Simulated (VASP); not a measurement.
# BP (P6_3mc) in VASP: a series of runs

One crystal, BP, is run at these levels: PBE; tasks: single point.

Program: VASP 6.6.1. These are calculated values, not measurements. Logs are shortened: lines on timing, memory, paths and dates and some standing lists are left out, and cuts for length are marked.

## Step 1: The structure

The structure is hexagonal, space group P6_3mc (No. 186). The conventional cell has a = 3.188 Å, b = 3.188 Å, c = 5.290 Å, α = 90.00°, β = 90.00°, γ = 120.00°. Around P (site symmetry 3m) lie 4 B at 1.96 to 1.98 Å. B (site symmetry 3m) is surrounded by 4 P at 1.96 to 1.98 Å.

Measurements of this composition are mostly on another form, of space group No. 216.

## Step 2: Single point, PBE

The input, INCAR:

```
SYSTEM = BP
  PREC = Accurate
  ENCUT = 400
  EDIFF = 1E-6
  ISMEAR = 0
  SIGMA = 0.05
  LREAL = .False.
  LASPH = .True.
  NELM = 100
  ALGO = Normal
  ISIF = 2
  LWAVE = .False.
  LCHARG = .False.
  GGA = PE
  NBANDS = 16
  ADDGRID = .False.
```

The input, KPOINTS:

```
Automatic mesh
0
Gamma
  6 6 3
  0 0 0
```

The input, POSCAR:

```
BP
1.0
    3.1883156361      0.0000000000      0.0000000000
   -1.5941578181      2.7611623362      0.0000000000
    0.0000000000      0.0000000000      5.2900735300
P B
2 2
Direct
    0.3333333333      0.6666666667      0.3745926600
    0.6666666667      0.3333333333      0.8745926600
    0.3333333333      0.6666666667      0.0004073400
    0.6666666667      0.3333333333      0.5004073400
```

Potentials or basis: VASP PAW PBE potentials, release 64 (P_h, B_h).

Command:

```sh
$ cat potpaw_PBE.64/P_h/POTCAR potpaw_PBE.64/B_h/POTCAR > POTCAR
$ mpirun -np 1 vasp_std > vasp.out
```

OUTCAR:

```text
SYSTEM = BP
   PREC = Accurate
   ENCUT = 400
   EDIFF = 1E-6
   ISMEAR = 0
   LREAL = .False.
   LASPH = .True.
   NELM = 100
   ISIF = 2
   GGA = PE

 Found     14 irreducible k-points:

 Following reciprocal coordinates:
            Coordinates               Weight
  0.000000  0.000000  0.000000      1.000000
  0.166667 -0.000000  0.000000      6.000000
  0.333333  0.000000  0.000000      6.000000
  0.500000  0.000000  0.000000      3.000000
  0.166667  0.166667  0.000000      6.000000
  0.333333  0.166667  0.000000     12.000000
   k-points           NKPTS =     14   k-points in BZ     NKDIM =     14   number of bands    NBANDS=     16
   number of dos      NEDOS =    301   number of ions     NIONS =      4
   total plane-waves  NPLWV =  20736
   dimension x,y,z NGX =    24 NGY =   24 NGZ =   36
   dimension x,y,z NGXF=    48 NGYF=   48 NGZF=   72
   ions per type =               2   2
   NGX,Y,Z   is equivalent  to a cutoff of  12.51, 12.51, 11.31 a.u.
   NGXF,Y,Z  is equivalent  to a cutoff of  25.03, 25.03, 22.63 a.u.
 SYSTEM =  BP
   PREC   = accura    normal or accurate (medium, high low for compatibility)
   ISTART =      0    job   : 0-new  1-cont  2-samecut
   ICHARG =      2    charge: 1-file 2-atom 10-const
   ISPIN  =      1    spin polarized calculation?
   LNONCOLLINEAR =      F non collinear calculations
   LSORBIT =      F    spin-orbit coupling
   LASPH  =      T    aspherical Exc in radial PAW
   ENCUT  =  400.0 eV  29.40 Ry    5.42 a.u.   5.20  5.20  8.63*2*pi/ulx,y,z
   NELM   =    100;   NELMIN=  2; NELMDL= -5     # of ELM steps
   EDIFF  = 0.1E-05   stopping-criterion for ELM
   LREAL  =      F    real-space projection
   EDIFFG = 0.1E-04   stopping-criterion for IOM
   NSW    =      0    number of steps for IOM
   IBRION =     -1    ionic relax: 0-MD 1-quasi-New 2-CG
   NFREE  =      0    steps in history (QN), initial steepest desc. (CG)
   ISIF   =      2    stress and relaxation
   ISYM   =      2    0-nonsym 1-usesym 2-fastsym
   POTIM  = 0.5000    time-step for ionic-motion
   TEBEG  =    0.0;   TEEND  =   0.0 temperature during run
   PSTRESS=    0.0 pullay stress
   NELECT =      16.0000    total number of electrons
   NUPDOWN=      -1.0000    fix difference up-down
   EMIN   =  10.00;   EMAX   =-10.00  energy-range for DOS
   EFERMI =   0.00;   METHOD = LEGACY
   ISMEAR =     0;   SIGMA  =   0.05  broadening in eV -4-tet -1-fermi 0-gaus
   EFERMI_NEDOS =   21; number of points for ismear=-14 and -15
   IALGO  =     38    algorithm
   IMIX   =      4    mixing-type and parameters
     AMIX     =   0.40;   BMIX     =  1.00
     AMIX_MAG =   1.60;   BMIX_MAG =  1.00
  volume/ion in A,a.u.               =      11.64        78.57
  Fermi-wavevector in a.u.,A,eV,Ry     =   1.146594  2.166749 17.887292  1.314679
  Thomas-Fermi vector in A             =   2.283278
   LORBIT       =      0    0 simple, 1 ext, 2 COOP (PROOUT), +10 PAW based schemes
   GGA     = PE    functional components
   LHFCALC =     F    Hartree Fock is set to
   AEXX    =    0.0000 exact exchange contribution
   IVDW    =     0    specifies the selected vdW correction
   LEPSILON=     F    determine dielectric tensor
   LRPA    =     F    only Hartree local field effects (RPA)
 non-spin polarized calculation
 Gauss-broadening in eV      SIGMA  =   0.05
  energy-cutoff  :      400.00
  volume of cell :       46.57
 maximum number of plane-waves:       857
 NGX is ok and might be reduce to    24
   NGX = 11   NGY = 11   NGZ = 17

 number of electron      16.0000001 magnetization

 Free energy of the ion-electron system (eV)
  ---------------------------------------------------
  ext. energy  EPLUGINS =         0.00000000
  ---------------------------------------------------
  free energy    TOTEN  =       -25.48362010 eV

  energy without entropy =      -25.48362010  energy(sigma->0) =      -25.48362010

 E-fermi :   9.1019     XC(G=0): -11.0470

 val. band max:        8.8595955595   @ k =   0.0000   0.0000   0.0000
 cond. band min:       9.8504100512   @ k =   0.3333   0.3333   0.0000
 fundamental gap:      0.9908144916
 Fermi energy:         9.1018995708

 k-point     1 :       0.0000    0.0000    0.0000
  band No.  band energies     occupation
      1      -7.0161      2.00000
      2      -3.7673      2.00000
      3      -0.5756      2.00000
      4       6.7218      2.00000
      5       6.7218      2.00000
      6       8.4313      2.00000
[... 8 lines left out ...]
     15      16.5677      0.00000
     16      18.1096      0.00000

 k-point     2 :       0.1667   -0.0000    0.0000
  band No.  band energies     occupation
      1      -6.5673      2.00000
      2      -3.3519      2.00000
      3      -0.2025      2.00000
      4       4.4297      2.00000
      5       5.9221      2.00000
      6       6.8716      2.00000
[... 8 lines left out ...]
     15      16.1568      0.00000
     16      17.8300      0.00000

 k-point     3 :       0.3333    0.0000    0.0000
  band No.  band energies     occupation
      1      -5.2742      2.00000
      2      -2.2887      2.00000
      3       0.3434      2.00000
      4       1.7939      2.00000
      5       3.6833      2.00000
      6       4.8730      2.00000
[... 8 lines left out ...]
     15      18.7372      0.00000
     16      18.7775      0.00000

 k-point     4 :       0.5000    0.0000    0.0000
  band No.  band energies     occupation
      1      -3.8499      2.00000
      2      -2.3652      2.00000
      3       0.1509      2.00000
      4       1.5235      2.00000
      5       2.3889      2.00000
      6       4.4742      2.00000
[... 8 lines left out ...]
     15      18.3442      0.00000
     16      20.3612      0.00000

 k-point     5 :       0.1667    0.1667    0.0000
  band No.  band energies     occupation
      1      -5.6913      2.00000
      2      -2.5858      2.00000
      3       0.3859      2.00000
      4       2.6180      2.00000
      5       4.0364      2.00000
      6       4.9479      2.00000
[... 8 lines left out ...]
     15      16.5226      0.00000
     16      18.3848      0.00000

 k-point     6 :       0.3333    0.1667    0.0000
  band No.  band energies     occupation
      1      -4.1062      2.00000
      2      -1.9349      2.00000
      3       0.2274      2.00000
      4       2.1623      2.00000
      5       2.4735      2.00000
      6       3.0678      2.00000
[... 8 lines left out ...]
     15      17.6356      0.00000
     16      18.4404      0.00000

 [... further k-points ...]

------------------------ aborting loop because EDIFF is reached ----------------------------------------

  FORCE on cell =-STRESS in cart. coord.  units (eV):
  Direction    XX          YY          ZZ          XY          YZ          ZX
  --------------------------------------------------------------------------------------
  -------------------------------------------------------------------------------------
  Total       -0.6351955     -0.6351955     -0.7571809      0.0000000      0.0000000      0.0000000
  in kB      -21.8525944    -21.8525944    -26.0492547      0.0000000      0.0000000      0.0000000
  external PRESSURE =     -23.2514812 kB  Pullay stress =       0.0000000 kB

 VOLUME and BASIS-vectors are now :
 -----------------------------------------------------------------------------
  energy-cutoff  :      400.00
  volume of cell :       46.57
      direct lattice vectors                 reciprocal lattice vectors
     3.188315636  0.000000000  0.000000000     0.313645233  0.181083160  0.000000000
    -1.594157818  2.761162336  0.000000000     0.000000000  0.362166319  0.000000000
     0.000000000  0.000000000  5.290073530     0.000000000  0.000000000  0.189033289

 POSITION                                       TOTAL-FORCE (eV/Angst)
 -----------------------------------------------------------------------------------
     -0.00000      1.84077      1.98162         0.000000     -0.000000     -0.002182
      1.59416      0.92039      4.62666         0.000000      0.000000     -0.002182
     -0.00000      1.84077      0.00215         0.000000      0.000000      0.002182
      1.59416      0.92039      2.64719        -0.000000      0.000000      0.002182
 -----------------------------------------------------------------------------------
    total drift:                               -0.000000     -0.000001      0.000731

  FREE ENERGIE OF THE ION-ELECTRON SYSTEM (eV)
  ---------------------------------------------------
  free  energy   TOTEN  =       -25.4836200993 eV

  energy  without entropy=      -25.4836200993  energy(sigma->0) =      -25.48362010
```

stdout:

```text
POSCAR found type information on POSCAR P B
 POSCAR found :  2 types and       4 ions
 scaLAPACK will be used
 LDA part: xc-table for (Slater+PW92), standard interpolation
 POSCAR, INCAR and KPOINTS ok, starting setup
 FFT: planning ... GRIDC
 FFT: planning ... GRID_SOFT
 FFT: planning ... GRID
 WAVECAR not read
 entering main loop
```

Wall time 7.8 s (1 thread of Intel Xeon Platinum 8375C at 2.90GHz (Ice Lake), shared host); peak memory 0.14 GiB.

The run converged, but a check on its numbers failed (symmetry, net force, bounds or a known fault of this set-up), so they aren't taken as properties of the crystal.

Caveat: the cutoff lies under the usual one of these potentials, so the numbers hold a large basis-set error; an odd mesh through Γ misses points on the zone boundary, where band edges often lie.

## Step 3: Single point, PBE

INCAR: that of step 2 with these lines changed.

```diff
@@ -2,3 +2,3 @@
   PREC = Accurate
-  ENCUT = 400
+  ENCUT = 900
   EDIFF = 1E-6
```

The input, KPOINTS:

```
Automatic mesh
0
Gamma
  4 4 2
  0 0 0
```

POSCAR is that of step 2.

Potentials or basis: VASP PAW PBE potentials, release 64 (P_h, B_h).

Command:

```sh
$ cat potpaw_PBE.64/P_h/POTCAR potpaw_PBE.64/B_h/POTCAR > POTCAR
$ mpirun -np 1 vasp_std > vasp.out
```

Run time: 13 s. Hardware: 1 thread of Intel Xeon Platinum 8375C at 2.90GHz (Ice Lake), shared host; peak memory 0.21 GiB.

These settings aren't checked as converged: the numbers below hold their error.

Results:

```yaml
Free_energy: -25.6328 eV
Pressure: 2.3 GPa
Largest_force: 0.126 eV/Å
Band_gap_on_the_k_mesh: 1.17 eV, indirect (least direct gap 2.74 eV)
```

Caveat: the k mesh is coarse (spacing up to 0.59 Å⁻¹), so the values aren't converged.

## Step 4: Single point, PBE

INCAR: that of step 3 with these lines changed.

```diff
@@ -2,3 +2,3 @@
   PREC = Accurate
-  ENCUT = 900
+  ENCUT = 1100
   EDIFF = 1E-6
```

KPOINTS is that of step 3.

POSCAR is that of step 3.

Command:

```sh
$ cat potpaw_PBE.64/P_h/POTCAR potpaw_PBE.64/B_h/POTCAR > POTCAR
$ mpirun -np 1 vasp_std > vasp.out
```

Wall time 19 s (1 thread of Intel Xeon Platinum 8375C at 2.90GHz (Ice Lake), shared host); peak memory 0.24 GiB.

These settings aren't checked as converged: the numbers below hold their error.

What came out:

```yaml
Free_energy: -25.6334 eV
Pressure: 2.4 GPa
Largest_force: 0.127 eV/Å
Band_gap_on_the_k_mesh: 1.17 eV, indirect (least direct gap 2.74 eV)
```

Caveat: the k mesh is coarse (spacing up to 0.59 Å⁻¹), so the values aren't converged.
